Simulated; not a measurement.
# TaS2 (P6_3/mmc): notebook

Aim: see how the results for TaS2 move with the level of theory and the settings. Levels: LDA, PBEsol+D3(BJ). Tasks: band structure, single point, equation of state.

Program: an electronic-structure code. These are calculated values, not measurements. Logs are shortened: lines on timing, memory, paths and dates and some standing lists are left out, and cuts for length are marked.

## (1) The crystal as given

The structure is hexagonal, space group P6_3/mmc (No. 194). Conventional cell: a = 3.339 Å, b = 3.339 Å, c = 12.551 Å, α = 90.00°, β = 90.00°, γ = 120.00°. Around Ta (site symmetry -6m2) lie 6 S at 2.47 Å. S (site symmetry 3m) is surrounded by 3 Ta at 2.47 Å.

The cell is a database's computed one.

## (2) Band structure, LDA

input.yaml

```yaml
crystal:
  lattice:
    - [3.3385202152, 0.0, 0.0]
    - [-1.6692601076, 2.8912433174, 0.0]
    - [0.0, 0.0, 12.55107349]
  atoms:
    - { symbol: Ta, position: [0.0, 0.0, 0.75] }
    - { symbol: Ta, position: [0.0, 0.0, 0.25] }
    - { symbol: S, position: [0.3333333333, 0.6666666667, 0.37346722] }
    - { symbol: S, position: [0.6666666667, 0.3333333333, 0.87346722] }
    - { symbol: S, position: [0.6666666667, 0.3333333333, 0.62653278] }
    - { symbol: S, position: [0.3333333333, 0.6666666667, 0.12653278] }
hamiltonian:
  xc: lda
  pseudopotentials: { kind: paw }
kpoints:
  mp_grid: { grid: [9, 9, 3] }
  band_path:
    path:
      - [[0.0, 0.0, 0.0], [0.5, 0.0, 0.0], [0.3333333333, 0.3333333333, 0.0], [0.0, 0.0, 0.0], [0.0, 0.0, 0.5], [0.5, 0.0, 0.5], [0.3333333333, 0.3333333333, 0.5], [0.0, 0.0, 0.5]]
      - [[0.5, 0.0, 0.5], [0.5, 0.0, 0.0]]
      - [[0.3333333333, 0.3333333333, 0.0], [0.3333333333, 0.3333333333, 0.5]]
    npoints: 14
scf:
  occupations: { method: fermi_dirac, width: 0.05 }
  n_extra_bands: 15
output:
  forces: true
  stress: true
  eigenvalues: true
  fatbands: true
```

Potentials or basis: built-in PAW.

Started as:

```
$ dft run input.yaml --threads 2 --pin off --max-ram 5120MiB --backend cpu --events-out ev --progress --plain --runs-dir out
```

Output:

```text
Warning: RAYON_NUM_THREADS=2 ignored (pool sized by the plan → 2); use --threads N
scf.n_extra_bands = 15 over 25 filled bands (N_el = 50.0): the run solves 40 bands
Engine: dft, aarch64-unknown-linux-gnu
Pseudopotentials: kind: paw
Pseudopotential: Ta, paw, valence charge 13, recommended cutoff 420 eV (normal), Ta.paw
Pseudopotential: S, paw, valence charge 6, recommended cutoff 420 eV (normal), S.paw
Functional definition: SPW92
  exchange = slater_x
  correlation = pw_c
Crystal: 6 atoms, lattice volume = 121.149 Å³
Basis set: ecut = 420 eV, 2393 PW (Γ)
Bands: 40, of which v1, the nominal top of the filled ones, is band 25 counted from 1 (24 counted from 0)
Symmetry: 24 space group operations
Space group: P63/mmc (ITA 194), of the structure as read, at distance tolerance 4.9e-5 Å
k-points: 24 of 243
Non-local potential: Ta, projectors of the file, l = 0: 3, l = 1: 2, l = 2: 2, l = 3: 1
Non-local potential: S, projectors of the file, l = 0: 2, l = 1: 2, l = 2: 2
PAW form: soft (Blöchl's): semilocal exchange-correlation on the pseudo side does not see the compensation charge
PAW frozen core: Ta, regenerated for the run's functional, and the local potential with it (the file was generated under x = pbe(κ = 0.804, μ = 0.2195149727645171), c = pbe(β = 0.06672455060314922))
PAW frozen core: S, regenerated for the run's functional, and the local potential with it (the file was generated under x = pbe(κ = 0.804, μ = 0.2195149727645171), c = pbe(β = 0.06672455060314922))
PAW one-centre angular grid: Ta, 590 points (default); XC on 64 Gauss nodes
PAW one-centre angular grid: S, 110 points (default); XC on 64 Gauss nodes
Initial density: superposition of atomic densities (neutral atoms: chi_scale 0, normalization atom), corrected by the library's trained network
Initial wavefunctions: pseudopotential atomic-orbital guess
Functional: x = slater, c = lda
SCF iter   1: F=—  HF=-22850.008025 eV  |F-HF|=—  |Δ(HF+E_count)|=         —  Δρ=7.85e-3  dr2=1.26e-1  ethr=1.77e-3  ⟨swp⟩=5.8  Hψ=4357  notcnv=0  defer=83
preconditioner: auto → LDOS  [metal: Δε(μ)=0.103 eV  Ē_g=10.372 eV  σ=0.050 eV  W_gap=0.40  n_scr=26 (ndim 8)  ℏωp=19.7 eV  f_vac=0.022  D(μ)=4.25/eV (n_scr^D=40)  β→1.0]
SCF iter   2: F=—  HF=-22849.989965 eV  |F-HF|=—  |Δ(HF+E_count)|=   1.81e-2  Δρ=2.34e-3  dr2=3.54e-3  ethr=2.52e-4  ⟨swp⟩=2.2  Hψ=1364  notcnv=0  defer=149
SCF iter   3: F=—  HF=-22849.989759 eV  |F-HF|=—  |Δ(HF+E_count)|=   2.06e-4  Δρ=9.30e-4  dr2=3.49e-3  ethr=7.07e-6  ⟨swp⟩=2.0  Hψ=1156  notcnv=0  defer=149
SCF iter   4: F=—  HF=-22849.989147 eV  |F-HF|=—  |Δ(HF+E_count)|=   6.13e-4  Δρ=2.22e-4  dr2=6.83e-5  ethr=6.97e-6  ⟨swp⟩=2.0  Hψ=1073  notcnv=0  defer=149
SCF iter   5: F=—  HF=-22849.989130 eV  |F-HF|=—  |Δ(HF+E_count)|=   1.67e-5  Δρ=8.55e-5  dr2=1.08e-5  ethr=1.37e-7  ⟨swp⟩=2.0  Hψ=1215  notcnv=0  defer=149
SCF iter   6: F=—  HF=-22849.989128 eV  |F-HF|=—  |Δ(HF+E_count)|=   2.25e-6  Δρ=2.46e-5  dr2=8.47e-7  ethr=2.15e-8  ⟨swp⟩=2.0  Hψ=1110  notcnv=0  defer=149
SCF iter   7: F=-22849.989128 eV  HF=-22849.989128 eV  |F-HF|=4.55e-10  |Δ(HF+E_count)|=   1.56e-8  Δρ=5.01e-6  dr2=2.44e-8  ethr=2.00e-10  ⟨swp⟩=12.9  Hψ=5102  notcnv=0
SCF 1 converged in 7 iterations: F = -22849.989128 eV  dr2 = 2.44e-8
NSCF: frozen V_eff on 129 k-points
SCF converged after 7 iterations
Free energy (F): -22849.989128 eV
Harris-Foulkes:  -22849.989128 eV  (|F-HF|=4.55e-10)
Internal energy: -22849.952679 eV  (E = F + TS)
E sigma→0 (E₀):  -22849.970904 eV
Entropy (-TS):   -0.036449 eV (-6.075 meV/atom)
Fermi energy:    8.671539 eV
--- Per-component energies (eV) ---
  E_band       = -424.724209
  E_kinetic    = 1160.747450
  E_local      = -3127.964598  (includes V_loc(G=0)·N_el)
  E_nonlocal   = 157.557762
  E_hartree    = 1201.356960
  E_xc         = -818.972708
  E_vxc        = -759.434131  (∫ρ·V_xc dr)
  E_paw        = -18572.902755  (= ΣΔE_a)
  E_vpaw       = -258.339819  (= ΣTr[D̂ρ^β])
  E_aug_tail   = 0.000283  (compensation charges beyond the density's cutoff)
  E_ewald      = -2850.905669
  E_core_change = 1.130596  (= ΣΔE_core)
  E_smearing   = -0.036449  (= −TS)
  E_closure    = 0.000000  (closes the sum)
  Σ components = -22849.989128   (vs F -22849.989128, Δ=0.00e0)
--- Forces (eV/Å), atoms counted from 1 ---
  atom   1  Ta    -0.00000000    -0.00000000     0.00000000
  atom   2  Ta    -0.00000000     0.00000000     0.00000000
  atom   3  S      0.00000000     0.00000000    -0.27086957
  atom   4  S      0.00000000    -0.00000000    -0.27086957
  atom   5  S     -0.00000000    -0.00000000     0.27086957
  atom   6  S     -0.00000000     0.00000000     0.27086957
  max |Σ_I F_I| component: 1.11e-16 eV/Å
--- Stress (GPa, compression-positive) ---
       -6.124100       0.000000       0.000000
        0.000000      -6.124100       0.000000
        0.000000       0.000000      -4.149122
  P = ⅓ Tr σ = -5.4658 GPa (-54.658 kbar)
--- Band table (eV; the first three rows and the last of 24) ---
  k-point 0: bands = ["-59.2172", "-59.2172", "-25.7376", "-25.7375", "-25.6222", "-25.6222", "-25.6222", "-25.6222", "-5.3781", "-5.2067", "-3.8514", "-3.5242", "2.6723", "3.5855", "6.1901", "6.1901", "6.2128", "6.2128", "6.3291", "7.3488", "7.3488", "7.3692", "7.3692", "8.3028", "9.3515", "10.2846", "11.8461", "11.8461", "11.9809", "11.9809", "12.0185", "12.0185", "12.0925", "12.0925", "13.1749", "13.5056", "16.5043", "16.7650", "17.3611", "18.7606"]
  k-point 1: bands = ["-59.2172", "-59.2172", "-25.7375", "-25.7375", "-25.6222", "-25.6222", "-25.6222", "-25.6222", "-5.3404", "-5.2554", "-3.7654", "-3.6026", "2.8608", "3.3038", "6.1957", "6.1957", "6.2070", "6.2070", "6.7726", "7.3540", "7.3540", "7.3642", "7.3642", "7.6758", "9.7621", "10.1578", "11.8653", "11.8653", "11.9210", "11.9210", "12.0636", "12.0636", "12.0888", "12.0888", "13.2628", "13.4287", "16.5367", "16.6697", "17.6454", "18.3075"]
  k-point 2: bands = ["-59.2156", "-59.2156", "-25.7308", "-25.7308", "-25.6581", "-25.6581", "-25.6304", "-25.6304", "-5.2060", "-5.0360", "-3.7925", "-3.4833", "2.8824", "3.7881", "5.6887", "5.7258", "6.0086", "6.3413", "6.3730", "6.8372", "7.0696", "7.1165", "7.3815", "8.3671", "9.2704", "9.8465", "11.6597", "11.8244", "11.8731", "11.9329", "12.0141", "12.1489", "12.1999", "12.3441", "14.0122", "14.3272", "17.2856", "17.4453", "17.5311", "18.0742"]
  k-point 23: bands = ["-59.2020", "-59.2020", "-25.8486", "-25.8486", "-25.8120", "-25.8120", "-25.6726", "-25.6726", "-3.3258", "-3.3258", "-3.0926", "-3.0926", "3.7040", "3.7040", "3.9358", "4.0395", "4.7487", "4.7487", "5.2654", "5.2654", "5.8987", "6.0954", "6.9704", "6.9704", "9.3595", "9.3595", "10.9304", "10.9467", "12.7239", "12.7239", "13.6110", "13.6110", "14.4404", "14.4404", "15.0525", "15.7791", "16.0415", "16.0415", "17.8994", "18.9003"]
```

It took 14 s on 2 threads of Arm Neoverse V1, shared host; peak memory 0.52 GiB.

Results:

| Item | Value |
| --- | --- |
| Free energy | -22849.9891 eV |
| Pressure | -5.5 GPa |
| Largest force | 0.271 eV/Å |
| Band gap on the k mesh | none (metal or under the smearing width) |

Forces on the atoms (eV/Å):
```
Ta   0.000  0.000  0.000
Ta   0.000  0.000  0.000
S    0.000  0.000 -0.271
S    0.000  0.000 -0.271
S    0.000  0.000  0.271
S    0.000  0.000  0.271
```

Levels at the corners of the path, in eV from the Fermi level:
```csv
point,band 20,band 21,band 22,band 23,band 24,band 25,band 26,band 27,band 28,band 29
Γ,-1.32,-1.32,-1.30,-1.30,-0.37,0.68,1.61,3.17,3.17,3.31
M,-2.87,-1.96,-1.32,-1.16,-0.97,-0.38,-0.11,3.53,3.57,3.90
K,-3.35,-2.88,-2.48,-1.72,-1.72,0.68,0.68,2.25,2.28,4.26
Γ,-1.32,-1.32,-1.30,-1.30,-0.37,0.68,1.61,3.17,3.17,3.31
A,-1.47,-1.31,-1.31,-1.31,-1.31,1.32,1.32,3.22,3.22,3.22
L,-2.91,-1.52,-1.52,-1.24,-1.24,-0.19,-0.19,3.55,3.55,3.88
H,-3.43,-2.67,-2.67,-1.70,-1.70,0.69,0.69,2.27,2.27,4.01
A,-1.47,-1.31,-1.31,-1.31,-1.31,1.32,1.32,3.22,3.22,3.22
L,-2.91,-1.52,-1.52,-1.24,-1.24,-0.19,-0.19,3.55,3.55,3.88
M,-2.87,-1.96,-1.32,-1.16,-0.97,-0.38,-0.11,3.53,3.57,3.90
K,-3.35,-2.88,-2.48,-1.72,-1.72,0.68,0.68,2.25,2.28,4.26
H,-3.43,-2.67,-2.67,-1.70,-1.70,0.69,0.69,2.27,2.27,4.01
```

Caveat: spin-orbit coupling is left out, which moves the levels of the heavy elements; the PAW data sets come from PBE, with cores solved anew for the run's functional, which leaves a small shift of forces and pressure.

## (3) Single point, PBEsol+D3(BJ), 18.98 Å³/atom (volume scaled by 0.94)

input.yaml

```yaml
crystal:
  lattice:
    - [3.2703680265, 0.0, 0.0]
    - [-1.6351840132, 2.8322217906, 0.0]
    - [0.0, 0.0, 12.2948572403]
  atoms:
    - { symbol: Ta, position: [0.0, 0.0, 0.75] }
    - { symbol: Ta, position: [0.0, 0.0, 0.25] }
    - { symbol: S, position: [0.3333333333, 0.6666666667, 0.37346722] }
    - { symbol: S, position: [0.6666666667, 0.3333333333, 0.87346722] }
    - { symbol: S, position: [0.6666666667, 0.3333333333, 0.62653278] }
    - { symbol: S, position: [0.3333333333, 0.6666666667, 0.12653278] }
hamiltonian:
  xc: pbesol
  pseudopotentials: { kind: paw }
  dispersion: d3bj
kpoints:
  mp_grid: { grid: [9, 9, 3] }
scf:
  occupations: { method: fermi_dirac, width: 0.05 }
output:
  forces: true
  stress: true
  eigenvalues: true
```

Potentials or basis: built-in PAW.

Started as:

```
$ dft run input.yaml --threads 2 --pin off --max-ram 5120MiB --backend cpu --events-out ev --progress --plain --runs-dir out
```

It took 2.5 s on 2 threads of Arm Neoverse V1, shared host; peak memory 0.4 GiB.

The run converged. Its results:

| Item | Value |
| --- | --- |
| Free energy | -23161.4741 eV |
| Pressure | 2.5 GPa |
| Largest force | 0.970 eV/Å |
| Band gap on the k mesh | none (metal or under the smearing width) |

Caveat: the PAW data sets come from PBE, with cores solved anew for the run's functional, which leaves a small shift of forces and pressure.

## (4) Single point, PBEsol+D3(BJ), 19.38 Å³/atom (volume scaled by 0.96)

Changes to input.yaml since step 3:

```diff
@@ -2,5 +2,5 @@
   lattice:
-    - [3.2703680265, 0.0, 0.0]
-    - [-1.6351840132, 2.8322217906, 0.0]
-    - [0.0, 0.0, 12.2948572403]
+    - [3.293399546, 0.0, 0.0]
+    - [-1.646699773, 2.8521676717, 0.0]
+    - [0.0, 0.0, 12.3814435947]
   atoms:
```

Started as:

```
$ dft run input.yaml --threads 2 --pin off --max-ram 5120MiB --backend cpu --events-out ev --progress --plain --runs-dir out
```

Wall time 2.5 s (2 threads of Arm Neoverse V1, shared host); peak memory 0.4 GiB.

The run converged. Its results:

* Free energy: -23161.4887 eV
* Pressure: -0.5 GPa
* Largest force: 0.603 eV/Å
* Band gap on the k mesh: none (metal or under the smearing width)

Caveat: the PAW data sets come from PBE, with cores solved anew for the run's functional, which leaves a small shift of forces and pressure.

## (5) Single point, PBEsol+D3(BJ), 19.79 Å³/atom (volume scaled by 0.98)

Changes to input.yaml since step 4:

```diff
@@ -2,5 +2,5 @@
   lattice:
-    - [3.293399546, 0.0, 0.0]
-    - [-1.646699773, 2.8521676717, 0.0]
-    - [0.0, 0.0, 12.3814435947]
+    - [3.3161133641, 0.0, 0.0]
+    - [-1.6580566821, 2.8718384152, 0.0]
+    - [0.0, 0.0, 12.4668355593]
   atoms:
```

Started as:

```
$ dft run input.yaml --threads 2 --pin off --max-ram 5120MiB --backend cpu --events-out ev --progress --plain --runs-dir out
```

It took 2.5 s on 2 threads of Arm Neoverse V1, shared host; peak memory 0.4 GiB.

Results (log left out):

```yaml
Free_energy: -23161.4599 eV
Pressure: -3.2 GPa
Largest_force: 0.263 eV/Å
Band_gap_on_the_k_mesh: none (metal or under the smearing width)
```

Caveat: the PAW data sets come from PBE, with cores solved anew for the run's functional, which leaves a small shift of forces and pressure.

## (6) Single point, PBEsol+D3(BJ), 20.19 Å³/atom

Changes to input.yaml since step 5:

```diff
@@ -2,5 +2,5 @@
   lattice:
-    - [3.3161133641, 0.0, 0.0]
-    - [-1.6580566821, 2.8718384152, 0.0]
-    - [0.0, 0.0, 12.4668355593]
+    - [3.3385202152, 0.0, 0.0]
+    - [-1.6692601076, 2.8912433174, 0.0]
+    - [0.0, 0.0, 12.55107349]
   atoms:
```

Potentials or basis: built-in PAW.

Started as:

```
$ dft run input.yaml --threads 2 --pin off --max-ram 5120MiB --backend cpu --events-out ev --progress --plain --runs-dir out
```

It took 2.6 s on 2 threads of Arm Neoverse V1, shared host; peak memory 0.41 GiB.

Results (log left out):

```yaml
Free_energy: -23161.3923 eV
Pressure: -5.7 GPa
Largest_force: 0.052 eV/Å
Band_gap_on_the_k_mesh: none (metal or under the smearing width)
```

Caveat: the PAW data sets come from PBE, with cores solved anew for the run's functional, which leaves a small shift of forces and pressure.

## (7) Single point, PBEsol+D3(BJ), 20.60 Å³/atom (volume scaled by 1.02)

Changes to input.yaml since step 6:

```diff
@@ -2,5 +2,5 @@
   lattice:
-    - [3.3385202152, 0.0, 0.0]
-    - [-1.6692601076, 2.8912433174, 0.0]
-    - [0.0, 0.0, 12.55107349]
+    - [3.3606302649, 0.0, 0.0]
+    - [-1.6803151325, 2.9103911822, 0.0]
+    - [0.0, 0.0, 12.6341956044]
   atoms:
@@ -24 +24,5 @@
   eigenvalues: true
+  write_density: true
+  write_potential: true
+  elf: true
+  volumetric_format: npy
```

Started as:

```
$ dft run input.yaml --threads 2 --pin off --max-ram 5120MiB --backend cpu --events-out ev --progress --plain --runs-dir out
```

Run time: 3.4 s. Hardware: 2 threads of Arm Neoverse V1, shared host; peak memory 0.41 GiB.

The run converged. Its results:

```yaml
Free_energy: -23161.2896 eV
Pressure: -7.9 GPa
Largest_force: 0.344 eV/Å
Band_gap_on_the_k_mesh: none (metal or under the smearing width)
```

Caveat: the PAW data sets come from PBE, with cores solved anew for the run's functional, which leaves a small shift of forces and pressure.

## (8) Single point, PBEsol+D3(BJ), 21.00 Å³/atom (volume scaled by 1.04)

Changes to input.yaml since step 7:

```diff
@@ -2,5 +2,5 @@
   lattice:
-    - [3.3606302649, 0.0, 0.0]
-    - [-1.6803151325, 2.9103911822, 0.0]
-    - [0.0, 0.0, 12.6341956044]
+    - [3.3824531509, 0.0, 0.0]
+    - [-1.6912265754, 2.9292903558, 0.0]
+    - [0.0, 0.0, 12.7162381344]
   atoms:
@@ -24,5 +24 @@
   eigenvalues: true
-  write_density: true
-  write_potential: true
-  elf: true
-  volumetric_format: npy
```

Started as:

```
$ dft run input.yaml --threads 2 --pin off --max-ram 5120MiB --backend cpu --events-out ev --progress --plain --runs-dir out
```

It took 2.6 s on 2 threads of Arm Neoverse V1, shared host; peak memory 0.41 GiB.

The run converged. Its results:

| Item | Value |
| --- | --- |
| Free energy | -23161.1557 eV |
| Pressure | -9.8 GPa |
| Largest force | 0.615 eV/Å |
| Band gap on the k mesh | none (metal or under the smearing width) |

Caveat: the PAW data sets come from PBE, with cores solved anew for the run's functional, which leaves a small shift of forces and pressure.

## (9) Single point, PBEsol+D3(BJ), 21.40 Å³/atom (volume scaled by 1.06)

Changes to input.yaml since step 8:

```diff
@@ -2,5 +2,5 @@
   lattice:
-    - [3.3824531509, 0.0, 0.0]
-    - [-1.6912265754, 2.9292903558, 0.0]
-    - [0.0, 0.0, 12.7162381344]
+    - [3.4039980193, 0.0, 0.0]
+    - [-1.7019990097, 2.9479487592, 0.0]
+    - [0.0, 0.0, 12.7972354656]
   atoms:
```

Potentials or basis: built-in PAW.

Started as:

```
$ dft run input.yaml --threads 2 --pin off --max-ram 5120MiB --backend cpu --events-out ev --progress --plain --runs-dir out
```

Wall time 2.6 s (2 threads of Arm Neoverse V1, shared host); peak memory 0.41 GiB.

The run converged. Its results:

| Item | Value |
| --- | --- |
| Free energy | -23160.9938 eV |
| Pressure | -11.6 GPa |
| Largest force | 0.867 eV/Å |
| Band gap on the k mesh | none (metal or under the smearing width) |

Caveat: the PAW data sets come from PBE, with cores solved anew for the run's functional, which leaves a small shift of forces and pressure.

## (10) Equation of state, PBEsol+D3(BJ)

This step only gathers the single runs of the series.

What came out:

* Equilibrium volume: 19.31 Å³/atom
* Bulk modulus at fixed shape and positions: 140 GPa
* Pressure derivative of the bulk modulus: 4.2

Energy against volume, from the lowest point:
```tsv
volume (Å³/atom)	energy (meV/atom)
18.980	2.44
19.384	0.00
19.788	4.80
20.191	16.08
20.595	33.18
20.999	55.50
21.403	82.49
```

Caveat: the cell was scaled at fixed shape and fractional positions, which overstates the stiffness of a crystal with free parameters, most of all of layers and chains. The run has no spin-orbit coupling, so splittings on Ta are missing.
